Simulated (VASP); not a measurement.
# TiO (P1) in VASP: a series of runs, part 2 of 2

VASP 6.6.1. Earlier steps stand in the parts before.

## (3) Density of states, LDA (all Ti atoms moved 0.5 Å in one direction)

Input file POSCAR:

```
TiO
1.0
    3.0309987000      0.0000000000      0.0000000000
   -1.5154993500      2.6249218700      0.0000000000
    0.0000000000      0.0000000000      3.2377000000
Ti O
1 1
Direct
    0.6377449100      0.2888852500      0.0680023400
    0.0289217500      0.0444480800      0.4319976600
```

Input file INCAR.step1:

```
SYSTEM = TiO
ALGO = Normal
EDIFF = 1E-7
ENCUT = 520
GGA = CA
ISIF = 2
ISMEAR = 0
LASPH = .TRUE.
LCHARG = .TRUE.
LMAXMIX = 4
LREAL = .FALSE.
LWAVE = .FALSE.
NBANDS = 16
NELM = 80
PREC = Accurate
SIGMA = 0.02
```

Input file KPOINTS.step1:

```
k-points
0
G
  10 10 8
  0 0 0
```

Input file INCAR.step2:

```
SYSTEM = TiO
ALGO = Normal
EDIFF = 1E-7
ENCUT = 520
GGA = CA
ICHARG = 11
ISIF = 2
ISMEAR = -5
LASPH = .TRUE.
LCHARG = .FALSE.
LMAXMIX = 4
LORBIT = 11
LREAL = .FALSE.
LWAVE = .FALSE.
NBANDS = 16
NEDOS = 1001
NELM = 80
PREC = Accurate
SIGMA = 0.02
```

Input file KPOINTS.step2:

```
k-points
0
G
  15 15 12
  0 0 0
```

Potentials or basis: VASP PAW LDA potentials, release 64 (Ti_sv, O).

Launch:

```sh
$ cat potpaw_LDA.64/Ti_sv/POTCAR potpaw_LDA.64/O/POTCAR > POTCAR
$ cp INCAR.step1 INCAR
$ cp KPOINTS.step1 KPOINTS
$ mpirun -np 1 vasp_std > vasp.out
$ cp INCAR.step2 INCAR
$ cp KPOINTS.step2 KPOINTS
$ mpirun -np 1 vasp_std > vasp.out
```

Run time: 2.3 min. Hardware: 1 thread of Intel Xeon 6975P-C (Granite Rapids), shared host; peak memory 0.61 GiB.

Results (log left out):

| Quantity | Value |
| --- | --- |
| Valence electrons inside the program's atomic spheres | Ti 10.18; O 4.92 |

Levels at points of the mesh, in eV from the Fermi level:
| k point | band 6 | band 7 | band 8 | band 9 | band 10 | band 11 | band 12 | band 13 |
| --- | --- | --- | --- | --- | --- | --- | --- | --- |
| (0.00, 0.00, 0.00) | -5.58 | -4.89 | -4.63 | -1.37 | 0.42 | 0.64 | 1.41 | 1.99 |
| (0.00, 0.00, 0.50) | -7.60 | -5.08 | -4.23 | 0.20 | 0.34 | 0.83 | 1.42 | 2.81 |

States per cell in windows of 0.5 eV (zero at the Fermi level; states under -8 eV left out):
```csv
from (eV),total,Ti1_d,O2_p,Ti1_p,Ti1_s,O2_s,O2_d
-8.0,0.00,0.00,0.00,0.00,0.00,0.00,0.00
-7.5,0.11,0.01,0.05,0.00,0.01,0.00,0.00
-7.0,1.16,0.11,0.54,0.03,0.05,0.00,0.00
-6.5,0.87,0.09,0.43,0.02,0.02,0.00,0.00
-6.0,1.16,0.11,0.64,0.04,0.02,0.00,0.00
-5.5,1.64,0.18,0.97,0.03,0.02,0.00,0.00
-5.0,1.14,0.13,0.70,0.02,0.01,0.00,0.00
-4.5,0.07,0.01,0.04,0.00,0.00,0.00,0.00
-4.0,0.00,0.00,0.00,0.00,0.00,0.00,0.00
-3.5,0.00,0.00,0.00,0.00,0.00,0.00,0.00
-3.0,0.00,0.00,0.00,0.00,0.00,0.00,0.00
-2.5,0.00,0.00,0.00,0.00,0.00,0.00,0.00
-2.0,0.00,0.00,0.00,0.00,0.00,0.00,0.00
-1.5,0.12,0.07,0.01,0.00,0.00,0.00,0.00
-1.0,1.39,0.88,0.06,0.03,0.02,0.00,0.00
-0.5,0.60,0.38,0.02,0.02,0.01,0.00,0.00
0.0,1.06,0.77,0.05,0.02,0.01,0.01,0.00
0.5,1.59,1.17,0.11,0.02,0.02,0.02,0.00
1.0,1.44,1.12,0.09,0.01,0.01,0.01,0.00
1.5,1.67,1.35,0.10,0.01,0.01,0.01,0.00
2.0,1.25,0.96,0.13,0.01,0.01,0.01,0.00
2.5,1.17,0.90,0.14,0.01,0.01,0.01,0.00
3.0,0.31,0.20,0.05,0.01,0.01,0.01,0.00
3.5,0.14,0.05,0.02,0.01,0.01,0.01,0.00
4.0,0.17,0.05,0.03,0.01,0.02,0.01,0.00
4.5,0.20,0.06,0.04,0.01,0.02,0.01,0.00
5.0,0.30,0.08,0.05,0.03,0.03,0.01,0.00
5.5,0.32,0.08,0.05,0.03,0.03,0.01,0.00
6.0,0.30,0.08,0.04,0.03,0.04,0.01,0.00
6.5,0.22,0.05,0.02,0.02,0.03,0.00,0.00
7.0,0.11,0.02,0.01,0.01,0.01,0.00,0.00
7.5,0.24,0.04,0.03,0.03,0.03,0.01,0.00
```

Caveat: semilocal functionals often make such compounds metallic where correlation or magnetic order opens a gap, which also shifts bond lengths; tetrahedron occupations give inexact forces and stress in metals.

## (4) Electric field gradients, LDA (all Ti atoms moved 0.5 Å in one direction)

Input file INCAR:

```
  PREC = Accurate
  ENCUT = 520
  EDIFF = 1E-8
  ISMEAR = 0
  SIGMA = 0.02
  LREAL = F
  LASPH = T
  NELM = 60
  ALGO = Normal
  ISIF = 2
  LWAVE = F
  LCHARG = F
  LEFG = T
```

Input file KPOINTS:

```
regular mesh
0
Gamma
  10 10 8
```

POSCAR is that of step 3.

Potentials or basis: VASP PAW LDA potentials, release 64 (Ti_sv, O).

Launch:

```sh
$ cat potpaw_LDA.64/Ti_sv/POTCAR potpaw_LDA.64/O/POTCAR > POTCAR
$ mpirun -np 1 vasp_std > vasp.out
```

OUTCAR:

```text
PREC = Accurate
   ENCUT = 520
   EDIFF = 1E-8
   ISMEAR = 0
   LREAL = F
   LASPH = T
   NELM = 60
   ISIF = 2

 ion  position               nearest neighbor table
   1  0.638  0.289  0.068-   2 1.99   2 2.05   2 2.31
   2  0.029  0.044  0.432-   1 1.99   1 2.05   1 2.31

  LATTYP: Found a hexagonal cell.
 ALAT       =     3.0309987000
 C/A-ratio  =     1.0681957732

  Lattice vectors:

 A1 = (   3.0309987000,   0.0000000000,   0.0000000000)
 A2 = (  -1.5154993500,   2.6249218700,   0.0000000000)
[... 597 lines left out ...]
  ---------------------------------------------------
  free  energy   TOTEN  =       -18.0884688905 eV

  energy  without entropy=      -18.0883811928  energy(sigma->0) =      -18.08842504

 Electric field gradients (V/A^2)
---------------------------------------------------------------------
 ion       V_xx      V_yy      V_zz      V_xy      V_xz      V_yz
---------------------------------------------------------------------
   1     -36.030    -2.851    38.881    -3.540     5.133    16.079
   2     -10.906    -8.564    19.470    -1.015     2.503     1.956
---------------------------------------------------------------------

 Electric field gradients after diagonalization (V/A^2)
 (convention: |V_zz| > |V_xx| > |V_yy|)
----------------------------------------------------------------------
 ion       V_xx      V_yy      V_zz     asymmetry (V_yy - V_xx)/ V_zz
----------------------------------------------------------------------
   1     -37.071    -7.458    44.530       0.665
   2     -11.582    -8.216    19.798       0.170
----------------------------------------------------------------------

           NMR quadrupolar parameters

 Cq : quadrupolar parameter    Cq=e*Q*V_zz/h
 eta: asymmetry parameters     (V_yy - V_xx)/ V_zz
 Q  : nuclear electric quadrupole moment in mb (millibarn)
----------------------------------------------------------------------
 ion       Cq(MHz)       eta       Q (mb)
----------------------------------------------------------------------
   1       0.108       0.665       1.000
   2       0.048       0.170       1.000
----------------------------------------------------------------------
```

It took 46 s on 1 thread of Intel Xeon 6975P-C (Granite Rapids), shared host; peak memory 0.25 GiB.

Results:

- Free energy: -18.0885 eV
- Pressure: -28.8 GPa
- Largest force: 1.018 eV/Å
- Band gap on the k mesh: none (metal or under the smearing width)

Forces on the atoms (eV/Å):
```
Ti   0.213  0.559 -0.823
O   -0.213 -0.559  0.823
```

Electric field gradients, principal values (V/Å²):
```
atom     Vxx      Vyy     Vzz
1 Ti  -7.458  -37.071  44.530
 2 O  -8.216  -11.582  19.798
```

Caveat: the pressure on the cell as given is tens of GPa; semilocal functionals often make such compounds metallic where correlation or magnetic order opens a gap, which also shifts bond lengths; forces of over 1 eV/Å show positions far from the minimum, so gaps and moduli don't describe the material at rest.

## (5) Core levels, LDA (all Ti atoms moved 0.5 Å in one direction)

Input file INCAR:

```
SYSTEM = TiO
ALGO = Normal
EDIFF = 1E-6
ENCUT = 520
GGA = CA
ICORELEVEL = 1
ISIF = 2
ISMEAR = 0
LASPH = .TRUE.
LCHARG = .FALSE.
LREAL = .FALSE.
LWAVE = .FALSE.
NELM = 60
PREC = Accurate
SIGMA = 0.02
```

Input file KPOINTS:

```
k-points
0
G
  10 10 8
  0 0 0
```

POSCAR is that of step 4.

Potentials or basis: VASP PAW LDA potentials, release 64 (Ti_sv, O).

Launch:

```sh
$ cat potpaw_LDA.64/Ti_sv/POTCAR potpaw_LDA.64/O/POTCAR > POTCAR
$ mpirun -np 1 vasp_std > vasp.out
```

OUTCAR:

```text
SYSTEM = TiO
   EDIFF = 1E-6
   ENCUT = 520
   GGA = CA
   ISIF = 2
   ISMEAR = 0
   LASPH = .TRUE.
   LREAL = .FALSE.
   NELM = 60
   PREC = Accurate

 ion  position               nearest neighbor table
   1  0.638  0.289  0.068-   2 1.99   2 2.05   2 2.31
   2  0.029  0.044  0.432-   1 1.99   1 2.05   1 2.31

  LATTYP: Found a hexagonal cell.
 ALAT       =     3.0309987000
 C/A-ratio  =     1.0681957732

  Lattice vectors:

 A1 = (   3.0309987000,   0.0000000000,   0.0000000000)
 A2 = (  -1.5154993500,   2.6249218700,   0.0000000000)
 A3 = (   0.0000000000,   0.0000000000,   3.2377000000)

Analysis of symmetry for initial positions (statically):
=====================================================================
 Subroutine PRICEL returns:
 Original cell was already a primitive cell.

 Routine SETGRP: Setting up the symmetry group for a
 hexagonal supercell.

 Subroutine GETGRP returns: Found  1 space group operations
 (whereof  1 operations were pure point group operations)
 out of a pool of 24 trial point group operations.

The static configuration has the point symmetry C_1 .

Analysis of symmetry for dynamics (positions and initial velocities):
=====================================================================
 Subroutine PRICEL returns:
 Original cell was already a primitive cell.

 Routine SETGRP: Setting up the symmetry group for a
 hexagonal supercell.

 Subroutine GETGRP returns: Found  1 space group operations
 (whereof  1 operations were pure point group operations)
 out of a pool of 24 trial point group operations.

The dynamic configuration has the point symmetry C_1 .

 Subroutine INISYM returns: Found  1 space group operations
 (whereof  1 operations are pure point group operations),
 and found     1 'primitive' translations

----------------------------------------------------------------------------------------

                                     Primitive cell

  volume of cell :      25.7596

  direct lattice vectors                    reciprocal lattice vectors
     3.030998700  0.000000000  0.000000000     0.329924259  0.190481860  0.000000000
    -1.515499350  2.624921870  0.000000000     0.000000000  0.380963720  0.000000000
     0.000000000  0.000000000  3.237700000     0.000000000  0.000000000  0.308861229

  length of vectors
     3.030998700  3.030998697  3.237700000     0.380963720  0.380963720  0.308861229

  position of ions in fractional coordinates (direct lattice)
     0.637744910  0.288885250  0.068002340
     0.028921750  0.044448080  0.431997660

  ion indices of the primitive-cell ions
   primitive index   ion index
                 1           1
                 2           2

----------------------------------------------------------------------------------------

 KPOINTS: k-points

Automatic generation of k-mesh.
 Grid dimensions read from file:
 generate k-points for:   10   10    8

 Generating k-lattice:

  Cartesian coordinates                     Fractional coordinates (reciprocal lattice)
     0.032992426  0.019048186  0.000000000     0.100000000  0.000000000  0.000000000
[... 40 lines left out ...]
 [... further k-points ...]
   k-points           NKPTS =    404   k-points in BZ     NKDIM =    404   number of bands    NBANDS=     13
   number of dos      NEDOS =    301   number of ions     NIONS =      2
   total plane-waves  NPLWV =  13824
   dimension x,y,z NGX =    24 NGY =   24 NGZ =   24
   dimension x,y,z NGXF=    48 NGYF=   48 NGZF=   48
   ions per type =               1   1
   NGX,Y,Z   is equivalent  to a cutoff of  13.16, 13.16, 12.32 a.u.
   NGXF,Y,Z  is equivalent  to a cutoff of  26.33, 26.33, 24.65 a.u.
 SYSTEM =  TiO
   PREC   = accura    normal or accurate (medium, high low for compatibility)
   ISTART =      0    job   : 0-new  1-cont  2-samecut
   ICHARG =      2    charge: 1-file 2-atom 10-const
   ISPIN  =      1    spin polarized calculation?
   LNONCOLLINEAR =      F non collinear calculations
   LSORBIT =      F    spin-orbit coupling
   LASPH  =      T    aspherical Exc in radial PAW
   ENCUT  =  520.0 eV  38.22 Ry    6.18 a.u.   5.64  5.64  6.02*2*pi/ulx,y,z
   NELM   =     60;   NELMIN=  2; NELMDL= -5     # of ELM steps
   EDIFF  = 0.1E-05   stopping-criterion for ELM
   LREAL  =      F    real-space projection
   EDIFFG = 0.1E-04   stopping-criterion for IOM
   NSW    =      0    number of steps for IOM
   IBRION =     -1    ionic relax: 0-MD 1-quasi-New 2-CG
   NFREE  =      0    steps in history (QN), initial steepest desc. (CG)
   ISIF   =      2    stress and relaxation
   ISYM   =      2    0-nonsym 1-usesym 2-fastsym
   POTIM  = 0.5000    time-step for ionic-motion
   TEBEG  =    0.0;   TEEND  =   0.0 temperature during run
   PSTRESS=    0.0 pullay stress
   NELECT =      18.0000    total number of electrons
   NUPDOWN=      -1.0000    fix difference up-down
   EMIN   =  10.00;   EMAX   =-10.00  energy-range for DOS
   EFERMI =   0.00;   METHOD = LEGACY
   ISMEAR =     0;   SIGMA  =   0.02  broadening in eV -4-tet -1-fermi 0-gaus
   EFERMI_NEDOS =   21; number of points for ismear=-14 and -15
   IALGO  =     38    algorithm
   IMIX   =      4    mixing-type and parameters
     AMIX     =   0.40;   BMIX     =  1.00
     AMIX_MAG =   1.60;   BMIX_MAG =  1.00
  volume/ion in A,a.u.               =      12.88        86.92
  Fermi-wavevector in a.u.,A,eV,Ry     =   1.452734  2.745269 28.714224  2.110436
  Thomas-Fermi vector in A             =   2.570082
   LORBIT       =      0    0 simple, 1 ext, 2 COOP (PROOUT), +10 PAW based schemes
   GGA     = CA    functional components
   LHFCALC =     F    Hartree Fock is set to
   AEXX    =    0.0000 exact exchange contribution
   IVDW    =     0    specifies the selected vdW correction
   LEPSILON=     F    determine dielectric tensor
   LRPA    =     F    only Hartree local field effects (RPA)
 non-spin polarized calculation
 Gauss-broadening in eV      SIGMA  =   0.02
  energy-cutoff  :      520.00
  volume of cell :       25.76
 maximum number of plane-waves:       721
   NGX = 11   NGY = 11   NGZ = 13

 number of electron      18.0000000 magnetization

 Free energy of the ion-electron system (eV)
  ---------------------------------------------------
  ext. energy  EPLUGINS =         0.00000000
  ---------------------------------------------------
  free energy    TOTEN  =       -18.08846889 eV

  energy without entropy =      -18.08838121  energy(sigma->0) =      -18.08842505

 the core state eigenenergies are
   1-  1s  -4832.5668  2s   -522.4232  2p   -431.4080
   2-  1s   -496.0726

 E-fermi :   7.4081     XC(G=0): -11.6654

 val. band max:        7.4047980604   @ k =   0.0000   0.1000   0.3750
 cond. band min:       7.4221004132   @ k =   0.3000   0.1000   0.0000
 fundamental gap:      0.0173023528
 Fermi energy:         7.4081050090

 k-point     1 :       0.0000    0.0000    0.0000
  band No.  band energies     occupation
      1     -49.6992      2.00000
      2     -26.4230      2.00000
      3     -26.1297      2.00000
      4     -26.0387      2.00000
      5     -12.3050      2.00000
      6       1.8385      2.00000
      7       2.5354      2.00000
      8       2.7870      2.00000
      9       6.0549      2.00000
     10       7.8451      0.00000
     11       8.0617      0.00000
     12       8.8311      0.00000
     13       9.4083      0.00000
[... 260 lines left out ...]
      2     -26.4077      2.00000
      3     -26.1916      2.00000
      4     -26.1102      2.00000
      5     -12.1312      2.00000
      6       1.5412      2.00000
      7       2.3419      2.00000
      8       2.5914      2.00000
      9       6.5458      2.00000
     10       7.8618      0.00000
     11       8.1993      0.00000
     12       8.9971      0.00000
     13       9.4594      0.00000

 k-point    19 :      -0.2000    0.1000    0.0000

------------------------ aborting loop because EDIFF is reached ----------------------------------------

  FORCE on cell =-STRESS in cart. coord.  units (eV):
  Direction    XX          YY          ZZ          XY          YZ          ZX
  --------------------------------------------------------------------------------------
  -------------------------------------------------------------------------------------
  Total       -4.8462013     -3.7340324     -5.3273330      0.0315206     -0.8719033     -0.3245574
  in kB     -301.4208521   -232.2468999   -331.3459686      1.9604976    -54.2300676    -20.1866080
  external PRESSURE =    -288.3379069 kB  Pullay stress =       0.0000000 kB

 VOLUME and BASIS-vectors are now :
 -----------------------------------------------------------------------------
  energy-cutoff  :      520.00
  volume of cell :       25.76
      direct lattice vectors                 reciprocal lattice vectors
     3.030998700  0.000000000  0.000000000     0.329924259  0.190481860  0.000000000
    -1.515499350  2.624921870  0.000000000     0.000000000  0.380963720  0.000000000
     0.000000000  0.000000000  3.237700000     0.000000000  0.000000000  0.308861229

 POSITION                                       TOTAL-FORCE (eV/Angst)
 -----------------------------------------------------------------------------------
      1.49520      0.75830      0.22017         0.212653      0.559317     -0.823890
      0.02030      0.11667      1.39868        -0.212653     -0.559317      0.823890
 -----------------------------------------------------------------------------------
    total drift:                               -0.000244     -0.000005     -0.001240

  FREE ENERGIE OF THE ION-ELECTRON SYSTEM (eV)
  ---------------------------------------------------
  free  energy   TOTEN  =       -18.0884688896 eV

  energy  without entropy=      -18.0883812091  energy(sigma->0) =      -18.08842505
```

stdout:

```text
POSCAR found type information on POSCAR TiO
 POSCAR found :  2 types and       2 ions
 scaLAPACK will be used
 LDA part: xc-table for (Slater(with rela. corr.)+CA(PZ))
 , standard interpolation
 POSCAR, INCAR and KPOINTS ok, starting setup
 FFT: planning ... GRIDC
 FFT: planning ... GRID_SOFT
 FFT: planning ... GRID
 WAVECAR not read
 entering main loop
```

Wall time 47 s (1 thread of Intel Xeon 6975P-C (Granite Rapids), shared host); peak memory 0.25 GiB.

What came out:

- Free energy: -18.0885 eV
- Pressure: -28.8 GPa
- Largest force: 1.018 eV/Å
- Band gap on the k mesh: none (metal or under the smearing width)

Forces in eV/Å, atoms in the order of the input:
```
Ti   0.213  0.559 -0.824
O   -0.213 -0.559  0.824
```

Levels at points of the mesh, in eV from the Fermi level:
| k point | band 7 | band 8 | band 9 | band 10 | band 11 | band 12 |
| --- | --- | --- | --- | --- | --- | --- |
| (0.00, 0.00, 0.00) | -4.87 | -4.62 | -1.35 | 0.44 | 0.65 | 1.42 |
| (0.50, 0.00, 0.00) | -5.24 | -4.67 | -1.16 | 0.89 | 1.18 | 1.64 |
| (0.00, 0.50, 0.00) | -5.18 | -4.97 | -0.96 | 0.79 | 1.30 | 1.68 |
| (0.50, 0.50, 0.00) | -5.22 | -4.79 | -0.99 | 0.84 | 1.16 | 1.68 |
| (0.00, 0.00, 0.50) | -5.07 | -4.21 | 0.21 | 0.36 | 0.84 | 1.43 |
| (0.50, 0.00, 0.50) | -5.93 | -4.89 | -0.81 | 0.69 | 1.98 | 2.07 |
| (0.00, 0.50, 0.50) | -6.26 | -5.57 | -0.19 | 1.01 | 2.04 | 2.06 |
| (0.50, 0.50, 0.50) | -5.99 | -4.95 | -0.71 | 0.63 | 1.98 | 2.07 |

Core levels (eV, on the scale of the bands):
```tsv
atom	levels
1 Ti	1s -4832.6, 2s -522.4, 2p -431.4
2 O	1s -496.1
```

Caveat: the pressure on the cell as given is tens of GPa; semilocal functionals often make such compounds metallic where correlation or magnetic order opens a gap, which also shifts bond lengths; forces of over 1 eV/Å show positions far from the minimum, so gaps and moduli don't describe the material at rest.

## (6) Overview

```tsv
task	k mesh for the DOS	occupations for the DOS	gap on the mesh (eV)	pressure (GPa)	largest force (eV/Å)
optical spectrum	-	-	none	-28.8	1.02
density of states	15 × 15 × 12	tetrahedron	-	-	-
electric field gradients	-	-	none	-28.8	1.02
core levels	-	-	none	-28.8	1.02
```

Alike in all rows: level LDA; potentials or basis VASP PAW LDA potentials, release 64 (Ti_sv, O); no spin polarisation; cell all Ti atoms moved 0.5 Å in one direction; k mesh 10 × 10 × 8; cutoff (eV) 520; smearing gaussian 0.02 eV.

Caveats: semilocal functionals often make such compounds metallic where correlation or magnetic order opens a gap, which also shifts bond lengths; the pressure on the cell as given is tens of GPa (some runs); forces of over 1 eV/Å show positions far from the minimum, so gaps and moduli don't describe the material at rest (some runs); spectra need much finer meshes, so this one isn't converged (some runs); independent-particle spectra lack excitons (some runs); the intraband (Drude) part of a metal's response may be missing (some runs); tetrahedron occupations give inexact forces and stress in metals (some runs).

Absolute energies hang on the potentials; compare differences alone.
